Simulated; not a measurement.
**GdGa (Cmcm): majority and minority states**

The geometry is a structure from the Materials Project, held fixed and not relaxed.

Functional, mesh and filling: PBE, 6×6×6 k mesh, Fermi–Dirac smearing of 0.05 eV. LAPW is all-electron LAPW. Site moments are integrated in spheres about the atoms.

The input and its command:

```yaml
crystal:
  lattice:
    - [2.1271917165, -5.5380995285, 0.0]
    - [2.1271917165, 5.5380995285, 0.0]
    - [0.0, 0.0, 4.14298222]
  atoms:
    - { symbol: Gd, position: [0.64406981, 0.35593019, 0.75], spin: 7.1 }
    - { symbol: Gd, position: [0.35593019, 0.64406981, 0.25], spin: 7.1 }
    - { symbol: Ga, position: [0.93033379, 0.06966621, 0.75] }
    - { symbol: Ga, position: [0.06966621, 0.93033379, 0.25] }
magnetization:
  spin_polarized: true
kpoints:
  mp_grid: { grid: [6, 6, 6] }
scf:
  occupations: { method: fermi_dirac, width: 0.05 }
hamiltonian:
  xc: pbe
  pseudopotentials: { kind: all_electron, lapw: { basis_error: 0.001 } }
output:
  forces: true
  stress: true
  eigenvalues: false
  populations: true
  dos: { projected: true, de: 0.1, e_range: [-8, 5] }
```

Command: `dft run input.yaml --threads 2 --pin off --max-ram 6144MiB --backend cpu --events-out ev --progress --plain --runs-dir out`

Q: Give the density of states by spin, smoothed by a Gaussian of 0.15 eV.

A: 
```
E − E_F (eV)  majority (states/eV/cell)  minority (states/eV/cell)
       -7.00                       0.50                       0.60
       -6.70                       0.39                       0.44
       -6.40                       0.35                       0.35
       -6.10                       0.34                       0.34
       -5.80                       0.33                       0.32
       -5.50                       0.33                       0.29
       -5.20                       0.44                       0.29
       -4.90                       1.18                       0.31
       -4.60                      15.73                       0.55
       -4.30                      29.46                       0.76
       -4.00                       1.99                       0.55
       -3.70                       0.26                       0.37
       -3.40                       0.08                       0.11
       -3.10                       0.27                       0.01
       -2.80                       0.59                       0.12
       -2.50                       0.95                       0.41
       -2.20                       1.01                       0.74
       -1.90                       0.99                       1.05
       -1.60                       1.28                       1.00
       -1.30                       1.04                       1.16
       -1.00                       1.77                       1.29
       -0.70                       2.68                       1.46
       -0.40                       2.65                       2.37
       -0.10                       1.91                       2.21
        0.20                       1.26                       1.41
        0.50                       1.29                       7.12
        0.80                       1.09                      29.95
        1.10                       0.72                      11.21
        1.40                       0.39                       2.08
        1.70                       0.75                       1.47
        2.00                       1.10                       0.96
        2.30                       1.27                       0.50
        2.60                       1.48                       0.64
        2.90                       1.83                       1.09
        3.20                       2.32                       1.15
        3.50                       2.56                       1.45
        3.80                       2.82                       1.72
        4.10                       2.57                       2.06
        4.40                       1.69                       2.41
```
Site moments (μB): Gd1 7.14, Gd2 7.14, Ga3 -0.01, Ga4 -0.01. Cell moment 15.12 μB.

Löwdin populations of d and f shells (filled inner shells left out):

```tsv
shell	up	down
Gd1 5d	1.30	0.72
Gd1 4f	6.99	0.10
Gd2 5d	1.30	0.72
Gd2 4f	6.99	0.10
```

Without U a semilocal functional puts the f levels too near the Fermi level, which can change moments and the order of magnetic states; site and cell moments are spin moments. Spin–orbit coupling is left out although heavy atoms are present. With open f shells a run can end in a state that isn't the lowest. The magnetic state is the one that this cell and start allow. It needn't be the compound's measured order, which may need a larger cell or be absent.

Run time: the run behind this (4 atoms in its input) took 46 s on 2 threads of AMD EPYC 9R45 (Zen 5), with a peak memory of 1.2 GiB. The host was shared with other jobs. The program was a development build.
